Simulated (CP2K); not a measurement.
Here is a CP2K 2026.2 calculation.

Contents of coo_bands.inp:

```
&GLOBAL
  PROJECT coo_bands
  RUN_TYPE ENERGY_FORCE
  PRINT_LEVEL LOW
&END GLOBAL
&FORCE_EVAL
  METHOD QS
  STRESS_TENSOR ANALYTICAL
  &DFT
    BASIS_SET_FILE_NAME BASIS_MOLOPT_UZH
    POTENTIAL_FILE_NAME POTENTIAL_UZH
    UKS T
    MULTIPLICITY 4
    &MGRID
      CUTOFF 850
      REL_CUTOFF 60
      NGRIDS 5
    &END MGRID
    &QS
      METHOD GPW
      EPS_DEFAULT 1.0E-9
    &END QS
    &KPOINTS
      SCHEME MONKHORST-PACK 11 11 11
      GAMMA_CENTERED T
      SYMMETRY T
      SYMMETRY_BACKEND SPGLIB
    &END KPOINTS
    &SCF
      SCF_GUESS ATOMIC
      EPS_SCF 1.0E-6
      MAX_SCF 150
      ADDED_MOS 13 16
      CHOLESKY OFF
      EPS_EIGVAL 1.0E-7
      &DIAGONALIZATION ON
        ALGORITHM STANDARD
      &END DIAGONALIZATION
      &MIXING ON
        METHOD BROYDEN_MIXING
        ALPHA 0.2
        BETA 1.5
        NBUFFER 10
      &END MIXING
      &SMEAR ON
        METHOD FERMI_DIRAC
        ELECTRONIC_TEMPERATURE 1160.45
      &END SMEAR
    &END SCF
    &XC
      &XC_FUNCTIONAL
        &GGA_X_PBE_SOL
        &END GGA_X_PBE_SOL
        &GGA_C_PBE_SOL
        &END GGA_C_PBE_SOL
      &END XC_FUNCTIONAL
    &END XC
    &PRINT
      &KPOINTS ON
      &END KPOINTS
      &MULLIKEN ON
      &END MULLIKEN
      &MO ON
        ENERGIES T
        OCCUPATION_NUMBERS T
        &EACH
          QS_SCF 0
        &END EACH
        ADD_LAST NUMERIC
      &END MO
      &BAND_STRUCTURE
        FILE_NAME bands.bs
        ADDED_MOS 4
        &KPOINT_SET
          UNITS B_VECTOR
          NPOINTS 10
          SPECIAL_POINT GAMMA 0.00000000 0.00000000 0.00000000
          SPECIAL_POINT X 0.50000000 0.00000000 0.50000000
          SPECIAL_POINT W 0.50000000 0.25000000 0.75000000
          SPECIAL_POINT K 0.37500000 0.37500000 0.75000000
          SPECIAL_POINT GAMMA 0.00000000 0.00000000 0.00000000
          SPECIAL_POINT L 0.50000000 0.50000000 0.50000000
          SPECIAL_POINT U 0.62500000 0.25000000 0.62500000
          SPECIAL_POINT W 0.50000000 0.25000000 0.75000000
          SPECIAL_POINT L 0.50000000 0.50000000 0.50000000
          SPECIAL_POINT K 0.37500000 0.37500000 0.75000000
        &END KPOINT_SET
        &KPOINT_SET
          UNITS B_VECTOR
          NPOINTS 10
          SPECIAL_POINT U 0.62500000 0.25000000 0.62500000
          SPECIAL_POINT X 0.50000000 0.00000000 0.50000000
        &END KPOINT_SET
      &END BAND_STRUCTURE
    &END PRINT
  &END DFT
  &SUBSYS
    &CELL
      A 3.0143962082 0.0000000000 0.0000000000
      B 1.5071981041 2.6105436934 0.0000000000
      C 1.5071981041 0.8701812311 2.4612441976
      PERIODIC XYZ
    &END CELL
    &COORD
      SCALED
      Co  0.0000000000 0.0000000000 0.0000000000
      O   0.5000000000 0.5000000000 0.5000000000
    &END COORD
    &KIND Co
      BASIS_SET TZVP-MOLOPT-PBE-GTH-q17
      POTENTIAL GTH-PBE-q17
      MAGNETIZATION 2.0
    &END KIND
    &KIND O
      BASIS_SET TZVP-MOLOPT-PBE-GTH-q6
      POTENTIAL GTH-PBE-q6
    &END KIND
    &PRINT
      &ATOMIC_COORDINATES ON
      &END ATOMIC_COORDINATES
      &CELL ON
      &END CELL
      &SYMMETRY ON
      &END SYMMETRY
    &END PRINT
  &END SUBSYS
  &PRINT
    &FORCES ON
    &END FORCES
    &STRESS_TENSOR ON
    &END STRESS_TENSOR
  &END PRINT
&END FORCE_EVAL
```

Potentials or basis: POTENTIAL_UZH Co GTH-PBE-q17, O GTH-PBE-q6; TZVP-MOLOPT-PBE-GTH basis.

Launch:

```bash
$ OMP_NUM_THREADS=2 cp2k.psmp -i coo_bands.inp -o coo_bands.out
```

(1) Estimate the pressure.

(2) What does it give for the Mulliken charges?

## Answers

(1) -8.8 GPa.

(2) Co +0.93; O -0.93 e.

Caveat: the potentials were made for another functional, which shifts forces and pressure; the basis of atomic orbitals isn't converged, which shifts pressures, moduli and gaps; a cell with one magnetic atom can't hold antiferromagnetic order, which such compounds often take.

Timing: the PBEsol band structure behind this (2 atoms in its input) took 2.8 min of wall time on 2 threads of Arm Neoverse V2. The host was shared, so the time is rough.
